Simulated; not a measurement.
The system is K2Se.

```
CELL_PARAMETERS angstrom
0.00000 3.83800 3.83800
3.83800 0.00000 3.83800
3.83800 3.83800 0.00000
ATOMIC_POSITIONS crystal
Se 0.00000 0.00000 0.00000
K 0.75000 0.75000 0.75000
K 0.25000 0.25000 0.25000
```

Base run:

```yaml
Program: an electronic-structure code
Functional: PBEsol
Potentials_or_basis: all-electron LAPW, non-relativistic
Cutoff: 115 eV (chosen from the basis error)
Basis_error_allowed: 0.002 eV/atom
k_mesh: 6 × 6 × 6
Occupations: fermi-dirac, width 0.05 eV
Spin: no spin polarisation
```

Its results: band gap on the k mesh 2.22 eV, indirect (least direct gap 2.35 eV); pressure -0.3 GPa.

The run is repeated on the same cell with these changes: potentials or basis from all-electron LAPW, non-relativistic to all-electron LAPW, inner shells corrected to Dirac's equation. What comes out?

Band gap on the k mesh 2.06 eV, indirect (least direct gap 2.19 eV); pressure -0.4 GPa.

Caveats: relativity is left out, which matters for the heavier elements (some runs).

Time and hardware: two timed runs behind this (PBEsol band structure; inputs of 3 atoms) took 3 s of wall time each, on 2 threads of Intel Xeon 6975P-C (Granite Rapids). The hosts were shared, and the program was a development build.
